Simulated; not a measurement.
RuN (F-43m) under several functionals

Plane-wave DFT with scalar-relativistic PAW potentials. The same structure was relaxed (cell and atoms, symmetry kept) in separate runs at each level. Whether it is the stable form of this composition wasn't checked. No spin polarisation.

| level | cutoff (eV) | k mesh | V (Å³/atom) | a (Å) | B0 (GPa) |
| --- | --- | --- | --- | --- | --- |
| PBEsol | 420 | 16×16×16 | 11.384 | 4.499 | – |
| PBE+D3(BJ) | 420 | 16×16×16 | 11.550 | 4.521 | – |
| r2SCAN | 500 | 16×16×16 | 11.585 | 4.525 | 280 |

Question: Where does PBE (420 eV, k mesh 16×16×16) fall?

Answer: V (Å³/atom) 11.753, a (Å) 4.547. Its volume is the largest of the set. The usual order of volumes, PBEsol < PBE, holds here (11.384, 11.753 Å³/atom). As a rule PBEsol, built on the gradient expansion of slowly varying densities, lies between LDA and PBE; PBE's stronger gradient term for exchange weakens bonds. Adding D3 to PBE changes the volume by -1.7 %; the term is attractive, so it pulls cells in. In metals the pairwise form ignores screening by the conduction electrons and often pulls in too far. r2SCAN lies 1.4 % under PBE in volume.

Spin polarisation was left out, and a magnetic state may lie lower. An atom lies near a switch of its D3 coefficient C6 between reference coordination numbers, so the dispersion energy changes steeply there and can make or shift the minimum.

Wall time of the runs with 2 atoms in the input, where recorded: r2SCAN single point (4 runs), 9.3 to 13 s each; PBE+D3(BJ) cell relaxation, 23 s; PBE cell relaxation, 23 s; PBEsol cell relaxation, 32 s; r2SCAN cell relaxation, 43 s. They ran on one thread of Arm Neoverse V1 or Arm Neoverse V2. This isn't a like-for-like benchmark. The hosts were shared, and the program was a development build.
